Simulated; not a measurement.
# MgAl$_{3}$: what symmetry allows forces and stress to be

```xyz
4
Lattice="-2.1080 2.1080 4.3700 2.1080 -2.1080 4.3700 2.1080 2.1080 -4.3700" Properties=species:S:1:pos:R:3 pbc="T T T"
Mg    0.0000    0.0000    0.0414
Al    0.0000    0.0000    4.3904
Al    2.1080    0.0000    2.1540
Al    0.0000    2.1080    2.1540
```

Computed with an electronic-structure code, DFT PBE, scalar-relativistic, plane waves, PAW.

Settings: cutoff 420 eV, Γ-centred mesh 12×12×12 on the computed 4-atom cell, Gaussian smearing of 0.10 eV; no spin polarisation.

This distorted cell has space group I4mm, with 8 operations.

Q: Without a calculation: in which directions can each atom feel a force?

A: A force must be left unchanged by every operation that keeps its atom in place, so it lies in the space that those operations leave fixed. Atoms that the group maps onto each other feel forces of one size.
```csv
atom,site symmetry,operations at the site,equivalent to atom,allowed force (Cartesian)
Mg1,4mm,8,1,"along (0.00, 0.00, 1.00)"
Al2,4mm,8,2,"along (0.00, 0.00, 1.00)"
Al3,2mm.,4,3,"along (0.00, 0.00, 1.00)"
Al4,2mm.,4,3,"along (0.00, 0.00, 1.00)"
```

That leaves 3 independent force components of 12, tied by 1 condition that the forces sum to zero, so 2 remain. A relaxation in this cell that keeps the symmetry moves the atoms in these directions alone.

Q: And the stress tensor?

A: It must be invariant under the point group, which leaves 2 independent components: yz, xz, xy vanish; xx = yy.

Q: Do the computed values obey this?

A: Yes. Forces (eV/Å):
```
Mg1  0.000  0.000 -0.262
Al2  0.000  0.000 -0.079
Al3  0.000  0.000  0.171
Al4  0.000  0.000  0.171
```

Stress (GPa, compression positive, xx yy zz yz xz xy): -4.47 -4.47 -4.46 0.00 0.00 0.00. The program imposes the same operations on density, forces and stress, so this confirms the analysis and is no independent test of the calculation.

Timing: the PBE single point behind this (4 atoms in its input) took 10 s (wall time) on one thread (processor not recorded). The program was a development build.
